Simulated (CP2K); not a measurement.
## CdTe: one setting at a time in CP2K

Simulated with CP2K 2026.2. This is a test of settings. The cell began as a measured structure and was relaxed with r2SCAN in plane waves (unnamed code). All runs are without spin polarisation.

It is cubic, F-43m (No. 216); a = 6.560 Å in the conventional setting, 35.28 Å³ an atom. Cd has 4 Te at 2.84 Å; Te has 4 Cd at 2.84 Å.

The base run uses PBE in the SZV-MOLOPT-SR basis.

```
&GLOBAL
 PROJECT run
 RUN_TYPE ENERGY_FORCE
 PRINT_LEVEL LOW
&END GLOBAL
&FORCE_EVAL
 METHOD QS
 STRESS_TENSOR ANALYTICAL
 &DFT
  BASIS_SET_FILE_NAME BASIS_MOLOPT
  POTENTIAL_FILE_NAME GTH_POTENTIALS
  &QS
   EXTRAPOLATION USE_GUESS
  &END QS
  &MGRID
   CUTOFF 350
   REL_CUTOFF 50
  &END MGRID
  &XC
   &XC_FUNCTIONAL PBE
   &END XC_FUNCTIONAL
  &END XC
  &KPOINTS
   SCHEME MONKHORST-PACK 5 5 5
   SYMMETRY F
   FULL_GRID F
  &END KPOINTS
  &SCF
   ADDED_MOS 8
   EPS_SCF 1e-6
   MAX_SCF 80
   &DIAGONALIZATION
   &END DIAGONALIZATION
   &MIXING
    METHOD BROYDEN_MIXING
    ALPHA 0.3
   &END MIXING
   &SMEAR
    METHOD FERMI_DIRAC
    ELECTRONIC_TEMPERATURE [K] 232
   &END SMEAR
   &PRINT
    &ITERATION_INFO
    &END ITERATION_INFO
   &END PRINT
  &END SCF
  &PRINT
   &BAND_STRUCTURE
    FILE_NAME bands.bs
    ADDED_MOS 6
    &KPOINT_SET
     UNITS B_VECTOR
     SPECIAL_POINT 0.00000000 0.00000000 0.00000000
     NPOINTS 0
    &END KPOINT_SET
    &KPOINT_SET
     UNITS B_VECTOR
     SPECIAL_POINT -0.50000000 -0.50000000 0.00000000
     NPOINTS 0
    &END KPOINT_SET
    &KPOINT_SET
     UNITS B_VECTOR
     SPECIAL_POINT -0.37500000 -0.37500000 0.25000000
     NPOINTS 0
    &END KPOINT_SET
    &KPOINT_SET
     UNITS B_VECTOR
     SPECIAL_POINT -0.37500000 0.00000000 0.37500000
     NPOINTS 0
    &END KPOINT_SET
    &KPOINT_SET
     UNITS B_VECTOR
     SPECIAL_POINT 0.00000000 0.00000000 0.50000000
     NPOINTS 0
    &END KPOINT_SET
    &KPOINT_SET
     UNITS B_VECTOR
     SPECIAL_POINT -0.50000000 -0.25000000 0.25000000
     NPOINTS 0
    &END KPOINT_SET
   &END BAND_STRUCTURE
  &END PRINT
 &END DFT
 &SUBSYS
  &CELL
   A 4.63848083 0.00000000 0.00000000
   B 2.31924041 4.01704223 0.00000000
   C 2.31924041 1.33901408 3.78730373
  &END CELL
  &COORD
   SCALED
   Cd -0.00000000 0.00000000 0.00000000
   Te 0.25000000 0.25000000 0.25000000
  &END COORD
  &KIND Cd
   BASIS_SET SZV-MOLOPT-SR-GTH
   POTENTIAL GTH-PBE
  &END KIND
  &KIND Te
   BASIS_SET SZV-MOLOPT-SR-GTH
   POTENTIAL GTH-PBE
  &END KIND
 &END SUBSYS
 &PRINT
  &STRESS_TENSOR
  &END STRESS_TENSOR
  &FORCES
  &END FORCES
 &END PRINT
&END FORCE_EVAL
```

Command: `cp2k.psmp -i run.inp`. It took 2.8 s on 2 threads of Arm Neoverse V2 (shared host), peak memory 0.23 GiB.

It converged with a gap of 1.01 eV and a pressure of 3.09 GPa (positive in compression). Pressures on CP2K's grid carry noise of some tenths of a GPa.

Each further run moved one setting: CUTOFF (density grid cutoff in Ry); REL_CUTOFF (grid cutoff relative to the Gaussians, in Ry); ALPHA (mixing weight); KPOINTS (Monkhorst-Pack mesh). Changes are from the base run, which isn't itself converged in every setting; energies of another Hamiltonian, functional, basis or charge aren't compared, and those at a high electronic temperature are mostly its entropy term. CP2K's gap is over the listed points.

| setting | how it ended | gap change (eV) | energy change (meV/atom) | pressure change (GPa) | time (s) |
| --- | --- | --- | --- | --- | --- |
| CUTOFF = 200 | converged | 0.00 | -0.4 | -0.01 | 2.6 |
| REL_CUTOFF = 80 | converged | 0.00 | 0.0 | 0.00 | 3.3 |
| CUTOFF = 120 | converged | 0.00 | 3.0 | 0.11 | 2.3 |
| CUTOFF = 280 | converged | 0.00 | 0.0 | 0.00 | 2.5 |
| ALPHA = 0.05 | converged | 0.00 | 0.0 | 0.00 | 3.5 |
| KPOINTS = 1x1x1 (poor on purpose) | converged | -0.96 | 6385.5 | 36.56 | 6.9 |

CUTOFF = 200 changes nothing that matters here. REL_CUTOFF = 80 changes nothing that matters here. CUTOFF = 280 changes nothing that matters here. ALPHA = 0.05 changes nothing that matters here.

Spin-orbit coupling is left out, which matters wherever the heavy atoms make up the band edges.
